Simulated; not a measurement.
CsMgAsH12O10: field gradients at two levels of theory

Cell: a computed structure from the Materials Project (it need not be an observed phase), its atoms then relaxed with PBE in this cell.

Space group F-43m (No. 216); a = 10.1317 Å.

```csv
site,Wyckoff,site symmetry,x,y,z
Cs,4c,-43m,0.7500,0.2500,0.7500
Mg,4a,-43m,0.0000,0.0000,0.0000
H,48h,..m,0.4430,0.2623,0.5570
As,4d,-43m,0.2500,0.7500,0.2500
O16,24f,2.mm,0.5000,0.2051,0.5000
O22,16e,.3m,0.6525,0.3475,0.3475
```

One atom of each set is listed; the run and its k-mesh use a cell of 25 atoms with edges of 7.16, 7.16, 7.16 Å.

First run. All values are calculated (DFT, PBE, plane waves and PAW, scalar-relativistic, 420 eV cutoff, Γ-centred 4×4×4 k-points, Fermi–Dirac smearing 0.02 eV), not measured.

```tsv
site	V_zz (10²¹ V/m²)	η
H	2.75	0.16
O16	-12.24	0.75
O22	12.50	0.00
```

Second run. The same atoms and settings, except that the functional is r2SCAN and the cutoff is 500 eV.

(1) What does the second run give?

Results:

(1) 

| site | V_zz | η | change of V_zz |
| --- | --- | --- | --- |
| H | 2.64 | 0.17 | -0.11 |
| O16 | -12.51 | 0.76 | -0.27 |
| O22 | 12.78 | 0.00 | +0.28 |

The largest change of V_zz is on O22, from 12.50 to 12.78. In per cent, |V_zz| changes by -4 on H, +2 on O (all sites that start above 0.5). Sites without a gradient aren't listed.

The lattice is static: at room temperature water may turn and average the couplings of its hydrogen.
For the second run: The largest force is 0.7 eV/Å, so the atoms aren't at the calculated equilibrium and relaxing them would move these values.

Timing: of two timed runs behind this (inputs of 25 atoms), the shorter took 40 s of wall time and the longer 43 s, on one thread of Intel Xeon Platinum 8259CL (Skylake/Cascade Lake). Launch command: `dft run input.yaml --threads 1 --pin off --max-ram 2560MiB --backend cpu --events-out ev --progress --plain --runs-dir out`. The hosts were shared, so the times are rough. The program was a development build.
